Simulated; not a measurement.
Infrared modes and screening in SrClF (P4/nmm)

Perturbation theory with PBEsol on the PBEsol cell, ground state and force constants on a 6×6×4 mesh. (Simulation; spin polarisation is off.)

Space group P4/nmm (No. 129), tetragonal; a = 4.086 Å, c = 6.912 Å in the conventional setting, 19.23 Å³ an atom. Around Sr lie 4 F at 2.47 Å and 5 Cl at 3.06–3.08 Å; around Cl lie 5 Sr at 3.06–3.08 Å and 4 F at 3.20 Å; around F lie 4 Sr at 2.47 Å and 4 Cl at 3.20 Å.

```cif
data_structure
_symmetry_space_group_name_H-M 'P 1'
_symmetry_Int_Tables_number 1
_cell_length_a 4.0858
_cell_length_b 4.0858
_cell_length_c 6.9119
_cell_angle_alpha 90.000
_cell_angle_beta 90.000
_cell_angle_gamma 90.000
_cell_volume 115.39
loop_
_atom_site_label
_atom_site_type_symbol
_atom_site_fract_x
_atom_site_fract_y
_atom_site_fract_z
_atom_site_occupancy
Sr1 Sr 0.50000 0.00000 0.20128 1
Sr2 Sr 0.00000 0.50000 0.79872 1
Cl1 Cl 0.50000 0.00000 0.64365 1
Cl2 Cl 0.00000 0.50000 0.35635 1
F1 F 0.00000 0.00000 0.00000 1
F2 F 0.50000 0.50000 0.00000 1
```

Optical modes without the longitudinal term:

| ω (cm⁻¹) | degeneracy | IR intensity, summed over the level ((D/Å)²/amu) |
| --- | --- | --- |
| 104 | 2 | 0.00 |
| 129 | 2 | 6.61 |
| 146 | 1 | 5.49 |
| 160 | 2 | 0.00 |
| 162 | 1 | 0.00 |
| 190 | 1 | 0.00 |
| 225 | 2 | 12.38 |
| 236 | 1 | 0.00 |
| 292 | 2 | 0.00 |
| 309 | 1 | 4.83 |

All optical modes at Γ are real, from 104 to 309 cm⁻¹ without the longitudinal term; this says nothing of other wave vectors. With the long-range field the highest mode reaches 372 cm⁻¹. Of the real levels 4 are infrared active, the strongest at 225 cm⁻¹.

ε∞: 3.01 along x and y, 2.95 along z. With the ions relaxed, ε⁰ is 9.0 along x and y, 8.6 along z. Born charges, averaged over directions: Sr +2.55, Cl -1.19, F -1.36 e.

For comparison, on the r2SCAN cell the mean ε∞ is 2.76 with r2SCAN (ground state on 6×6×4; least gap 6.51 eV), 2.90 with PBE (ground state on 6×6×4; least gap 5.94 eV).

Time and hardware: 8 timed runs behind this took 7.3 s to 1.9 min of wall time each (median 26 s), on 2 threads (processor not recorded). Among them: PBE band structure (6 atoms), 7.3 s; r2SCAN single point (6 atoms), 8.3 s; PBE relaxation (6 atoms), 21 s; PBEsol relaxation (6 atoms), 23 s; r2SCAN relaxation (6 atoms), 30 s; PBEsol phonon run, 1.7 min. Launch command: `dft run input.yaml --threads 2 --pin off --max-ram 29491MiB --backend cpu --events-out ev --progress --plain --runs-dir out`. Each time covers all that its run computed. The program was a development build.
